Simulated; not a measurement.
**Two inputs for CaCrO4**

This input was run with an electronic-structure code:

```yaml
crystal:
  lattice:
    - [-3.625, 3.625, 3.17]
    - [3.625, -3.625, 3.17]
    - [3.625, 3.625, -3.17]
  atoms:
    - { symbol: Ca, position: [0.0, 0.0, 0.0] }
    - { symbol: Ca, position: [0.75, 0.25, 0.5] }
    - { symbol: Cr, position: [0.5, 0.5, 0.0] }
    - { symbol: Cr, position: [0.25, 0.75, 0.5] }
    - { symbol: O, position: [0.5216079732, 0.3410494131, 0.18055856] }
    - { symbol: O, position: [0.0910494131, 0.4104908531, 0.31944144] }
    - { symbol: O, position: [0.1604908531, 0.3410494131, 0.81944144] }
    - { symbol: O, position: [0.0910494131, 0.7716079732, 0.68055856] }
    - { symbol: O, position: [0.2283920268, 0.9089505869, 0.31944144] }
    - { symbol: O, position: [0.6589505869, 0.4783920268, 0.81944144] }
    - { symbol: O, position: [0.5895091469, 0.9089505869, 0.68055856] }
    - { symbol: O, position: [0.6589505869, 0.8395091469, 0.18055856] }
kpoints:
  mp_grid: { grid: [4, 4, 4] }
scf:
  occupations: { method: fermi_dirac, width: 0.02 }
hamiltonian:
  xc: pbe
  pseudopotentials: { kind: paw }
  hubbard: { sites: [{ species: Cr, l: d, u_eff: 5.0 }], double_counting: fll }
output:
  forces: true
  stress: true
  populations: true
  efg:
    quadrupole_moments_barn: { Ca: -0.0408, Cr: -0.15, O: -0.02558 }
    contact_densities: true
  write_density: true
  write_potential: true
  elf: true
  volumetric_format: npy
```

```sh
dft run input.yaml --threads 1 --pin off --max-ram 2560MiB --backend cpu --events-out ev --progress --plain --runs-dir out
```

It converged. Of its output the block on the nuclei alone is shown, without the SCF iterations, energies, forces and stress (one atom of each set):

```
--- PAW observables at the nuclei: V_zz in 10²¹ V/m², potentials from the cell's mean, atoms counted from 1 ---
  atom   1  Ca V_zz =    +1.245764   η = 0.0000   by run symmetry: allowed   C_q = -1.2290 MHz
            electrostatic potential = -2213.314809 V   contact ρ = 41252.058832 e/Å³
  atom   3  Cr V_zz =    -1.272136   η = 0.0000   by run symmetry: allowed   C_q = +4.6140 MHz
            electrostatic potential = -2851.805450 V   contact ρ = 76352.532079 e/Å³
  atom   5  O  V_zz =    +3.442512   η = 0.1528   by run symmetry: allowed   C_q = -2.1293 MHz
            electrostatic potential = -620.333052 V   contact ρ = 2159.471250 e/Å³
```

Q: Can these gradients be trusted, and how do they compare with a run on standard settings?

A: As results of these settings, within the limits told below. Against the standard input the change is `hamiltonian.hubbard`: not typed → {sites: [{species: Cr, l: d, u_eff: 5.0}], double_counting: fll}. A site carries the number of its first atom; V_zz in 10²¹ V/m².

```
site  V_zz standard  η standard  V_zz here  η here
  Ca           1.24        0.00       1.25    0.00
  Cr          -1.35        0.00      -1.27    0.00
   O           3.29        0.22       3.44    0.15
```

The largest change of V_zz is on O, from 3.29 to 3.44. In per cent, |V_zz| changes by +1 on Ca, -6 on Cr, +5 on O (all sites that start above 0.5).

On the reference run: The database entry as given showed forces above 3 eV/Å or a pressure above 30 GPa, though relaxing it moves no atom far.

Cost: of two timed runs behind this (inputs of 12 atoms), the shorter needed 17 s of wall time and the longer 34 s, on one thread of Arm Neoverse V2. The hosts were shared with other jobs. The program was a development build.
